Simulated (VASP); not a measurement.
Input of a VASP 6.6.1 run:

The input INCAR:

```
  ALGO = Normal
  EDIFF = 1E-6
  ENCUT = 520
  GGA = PE
  GGA_COMPAT = False
  ISIF = 2
  ISMEAR = 1
  KPAR = 4
  LASPH = True
  LCHARG = False
  LMAXMIX = 4
  LORBIT = 11
  LREAL = False
  LSORBIT = True
  LWAVE = False
  MAGMOM = 0 0 0 0 0 0 0 0 0 0 0 0 0 0 0 0 0 0
  NBANDS = 64
  NELM = 80
  PREC = Accurate
  SIGMA = 0.1
```

File KPOINTS:

```
k-points
0
Gamma
  8 8 4
```

File POSCAR:

```
P2W                                     
1.0
    1.5761567444     -5.5677125937      0.0000000000
    1.5761567444      5.5677125937      0.0000000000
    0.0000000000      0.0000000000      4.9560510856
  P               W             
     4     2
Direct
     0.5701372618226079    0.4298627381773922    0.1171639430585423
     0.4298627381773922    0.5701372618226079    0.6171639430585423
     0.7029190471508829    0.2970809528491171    0.7995064758495034
     0.2970809528491171    0.7029190471508829    0.2995064758495035
     0.9069092116710595    0.0930907883289404    0.0003295810919559
     0.0930907883289404    0.9069092116710595    0.5003295810919559
```

Contents of KPOINTS_OPT:

```
explicit points
258
Reciprocal
 0.0000000000  0.0000000000  0.0000000000 1
 0.0192933311  0.0192933311  0.0000000000 1
 0.0385866621  0.0385866621  0.0000000000 1
 0.0578799932  0.0578799932  0.0000000000 1
 0.0771733242  0.0771733242  0.0000000000 1
 0.0964666553  0.0964666553  0.0000000000 1
[... 250 lines left out ...]
-0.5000000000  0.5000000000  0.5277028300 1
-0.5000000000  0.5000000000  0.4722971700 1
```

Potentials or basis: VASP PAW PBE potentials, release 64 (P, W_sv).

Run with:

```console
$ cat potpaw_PBE.64/P/POTCAR potpaw_PBE.64/W_sv/POTCAR > POTCAR
$ mpirun -np 4 vasp_ncl > vasp.out
```

Q: What does it give for the largest force?

A: 0.144 eV/Å.

Q: Predict the pressure.

A: 5.7 GPa.

Forces on the atoms (eV/Å):
```
P    0.000 -0.104 -0.099
P    0.000  0.104 -0.099
P    0.000  0.032  0.086
P    0.000 -0.032  0.086
W    0.000  0.062  0.013
W    0.000 -0.062  0.013
```

The PBE band structure with spin-orbit coupling behind this (6 atoms in its input) took 17 min of wall time on 4 MPI ranks of Intel Xeon 6975P-C (Granite Rapids). The host was shared with other jobs.
